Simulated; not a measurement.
## GeSe2 (I-42d) under several functionals

Plane-wave DFT with scalar-relativistic PAW potentials. The same structure was relaxed (cell and atoms, symmetry kept) in separate runs at each level. No spin polarisation.

```tsv
level	cutoff (eV)	k mesh	V (Å³/atom)	a (Å)	c (Å)	gap (eV)	B0 (GPa)
LDA	420	6×6×6	25.130	5.531	9.857	1.03	–
PBE+D3(BJ)	420	6×6×6	26.343	5.638	9.944	1.19	–
PBE	420	6×6×6	29.609	6.067	9.651	1.62	14
```

Where does PBEsol (420 eV, k mesh 8×8×8) fall?

V (Å³/atom) 26.794, a (Å) 5.781, c (Å) 9.620, gap (eV) 1.34. Its volume is between those of PBE+D3(BJ) and PBE. The usual order of volumes, LDA < PBEsol < PBE, holds here (25.130, 26.794, 29.609 Å³/atom). As a rule LDA overbinds; PBEsol, built on the gradient expansion of slowly varying densities, lies between LDA and PBE; PBE's stronger gradient term for exchange weakens bonds. Adding D3 to PBE changes the volume by -11.0 %; the term is attractive, so it pulls cells in. Each gap belongs to its own cell, so it mixes the functional's effect with that of the volume; gaps are the least found on the k mesh or on a band path.

This form isn't the usual stable structure of the compound.

Cost: 9 of the runs behind this (inputs of 6 atoms) needed 20 s to 4.5 min of wall time each (median 65 s), on 1 to 4 threads of various Arm Neoverse and Intel Xeon processors (where recorded). Some hosts were shared, so the times are rough. The program was a development build.
